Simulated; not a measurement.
**ThCdMo₃O₁₂: field gradients at two levels of theory**

Cell: an entry of the Crystallography Open Database (COD), ions relaxed with PBE at fixed cell.

Space group P6_3/m (No. 176); a = 9.8030, c = 6.3500 Å, γ = 120.00°.

| site | Wyckoff | site symmetry | x | y | z |
| --- | --- | --- | --- | --- | --- |
| Th | 2c | -6.. | 0.3333 | 0.6667 | 0.2500 |
| Cd | 2b | -3.. | 0.0000 | 0.0000 | 0.0000 |
| Mo | 6h | m.. | 0.3887 | 0.2914 | 0.2500 |
| O11 | 12i | 1 | 0.4668 | 0.2498 | 0.4756 |
| O23 | 6h | m.. | 0.4454 | 0.4921 | 0.2500 |
| O29 | 6h | m.. | 0.1772 | 0.1645 | 0.2500 |

One atom of each set is listed.

First run. All values are calculated (DFT, PBE, plane waves and PAW, scalar-relativistic, 420 eV cutoff, Γ-centred 3×3×4 k-points, Fermi–Dirac smearing 0.02 eV), not measured.

| site | V_zz (10²¹ V/m²) | η |
| --- | --- | --- |
| Th | -7.93 | 0.00 |
| Cd | -5.45 | 0.00 |
| Mo | -2.93 | 0.12 |
| O11 | 2.66 | 0.65 |
| O23 | 2.40 | 0.23 |
| O29 | -3.66 | 0.71 |

Second run. The same atoms and settings, except that the functional is r2SCAN and the cutoff is 500 eV.

(1) What does the second run give?

Answers

(1) 

```tsv
site	V_zz	η	change of V_zz
Th	-8.07	0.00	-0.14
Cd	-5.75	0.00	-0.30
Mo	-2.85	0.13	+0.08
O11	2.80	0.64	+0.14
O23	2.56	0.27	+0.16
O29	-3.54	0.77	+0.12
```

The largest change of V_zz is on Cd, from -5.45 to -5.75. In per cent, |V_zz| changes by +2 on Th, +5 on Cd, -3 on Mo, -3 to +7 on O (all sites that start above 0.5).

Spin–orbit coupling is left out, which shifts gradients on Th by tens of per cent.
For the second run: The largest force is 0.4 eV/Å, so the atoms aren't at the calculated equilibrium and relaxing them would move these values.

Of two timed runs behind this (inputs of 34 atoms), the shorter needed 3 min of wall time and the longer 6.6 min, on one thread of Arm Neoverse V1. Launch command: `dft run input.yaml --threads 1 --pin off --max-ram 3072MiB --backend cpu --events-out ev --progress --plain --runs-dir out`. The hosts were shared, and the program was a development build.
